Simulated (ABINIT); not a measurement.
Crystal: TiRh.

```xyz
2
Lattice="2.9880 0.0000 0.0000 0.0000 2.9880 0.0000 0.0000 0.0000 3.3500" Properties=species:S:1:pos:R:3 pbc="T T T"
Rh    0.0000    0.0000    0.0000
Ti    1.4940    1.4940    1.6750
```

Base run:

* Program: ABINIT 10.8.3 (patched build)
* Functional: LDA
* Potentials or basis: JTH PAW PBE v2.0
* Cutoff: 517 eV
* k mesh: 9 × 9 × 8
* Occupations: fermi-dirac, width 0.05 eV
* Spin: no spin polarisation

Its results: band gap on the k mesh none (metal or under the smearing width); pressure -11.5 GPa.

**Question.** After a change of settings the same cell gave: band gap on the k mesh none (metal or under the smearing width); pressure 3.4 GPa. Which change was it?
A. functional from LDA to RPBE
B. functional from LDA to revPBE
C. functional from LDA to r2SCAN
D. functional from LDA to SCAN

**Answer.** B.

revPBE binds less tightly than LDA, so the same cell stands under more pressure.

Caveats: the PAW data sets were made with another functional, which shifts forces and pressure a little.

Runs at the PBE level aren't shown here.

Cost: 10 timed runs behind this (inputs of 2 atoms) took 44 s to 2.9 min of wall time each (median 51 s), on one thread of Arm Neoverse V2. For example: LDA single point, 44 s; SCAN single point, 2.9 min. The times give a sense of scale, and aren't a controlled comparison. The hosts were shared with other jobs.
